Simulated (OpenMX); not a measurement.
Set up this calculation in OpenMX 3.8.5, as the native input.

```yaml
Task: single point
Functional: PBE
Potentials_or_basis: OpenMX 2013 PBE set, Bi8.0-s3p2d2f1, O6.0-s2p2d1, grid cutoff 500 Ry
k_mesh: 9 × 9 × 9
Occupations: fermi-dirac, width 0.05 eV
Spin: no spin polarisation
Mixing_scheme: rmm-diisk
SCF_threshold: 1e-08 Ha
Solver: band
Max_SCF_cycles: 100
```

BiO:

```
Bi O
1.0
     1.99990    1.15464    3.12233
    -1.99990    1.15464    3.12233
     0.00000   -2.30928    3.12233
Bi O
1 1
Direct
  0.00727 0.00727 0.00727
  0.26773 0.26773 0.26773
```

The cell comes from a database or a generator and needn't be the stable form of this composition.

The input as run:

BiO.dat

```
System.CurrrentDirectory             ./
System.Name                          BiO
DATA.PATH                            ./DFT_DATA13
level.of.stdout                      1
level.of.fileout                     1
Species.Number                       2
<Definition.of.Atomic.Species
  Bi  Bi8.0-s3p2d2f1         Bi_PBE13
  O   O6.0-s2p2d1            O_PBE13
Definition.of.Atomic.Species>

Atoms.Number                         2
Atoms.SpeciesAndCoordinates.Unit     FRAC
<Atoms.SpeciesAndCoordinates
    1  Bi    0.0072720000    0.0072720000    0.0072720000   7.500  7.500
    2  O     0.2677280000    0.2677280000    0.2677280000   3.000  3.000
Atoms.SpeciesAndCoordinates>

Atoms.UnitVectors.Unit               Ang
<Atoms.UnitVectors
     1.9998985427    1.1546419620    3.1223286876
    -1.9998985427    1.1546419620    3.1223286876
     0.0000000000   -2.3092839240    3.1223286876
Atoms.UnitVectors>

scf.XcType                           GGA-PBE
scf.SpinPolarization                 off
scf.ElectronicTemperature            580.226
scf.energycutoff                     500.0
scf.maxIter                          100
scf.EigenvalueSolver                 band
scf.Kgrid                            9 9 9
scf.Mixing.Type                      rmm-diisk
scf.Init.Mixing.Weight               0.05
scf.Min.Mixing.Weight                0.001
scf.Max.Mixing.Weight                0.3
scf.Mixing.History                   25
scf.Mixing.StartPulay                8
scf.criterion                        1.0e-8
scf.stress.tensor                    on
MD.Type                              nomd
```

Potentials or basis: OpenMX 2013 PBE set, Bi8.0-s3p2d2f1, O6.0-s2p2d1, grid cutoff 500 Ry.

Command:

```sh
$ openmx BiO.dat -nt 1 > BiO.std
```

Results of the run:

The pressure is 3.2 GPa. The largest force is 0.024 eV/Å and the band gap on the k mesh is none (metal or under the smearing width). The mulliken charges are Bi +0.35; O -0.35 e.

Caveat: Mulliken charges move with the basis; spin-orbit coupling is left out, which moves the levels of the heavy elements; the basis of atomic orbitals isn't converged, which shifts pressures, moduli and gaps; an odd number of electrons without spin polarisation forces a metal; a magnetic or distorted state may lie lower.

Run time: 100 s on 1 thread of AMD EPYC 9R45 96-Core Processor (Zen 5) (shared host), peak memory 1.2 GiB.
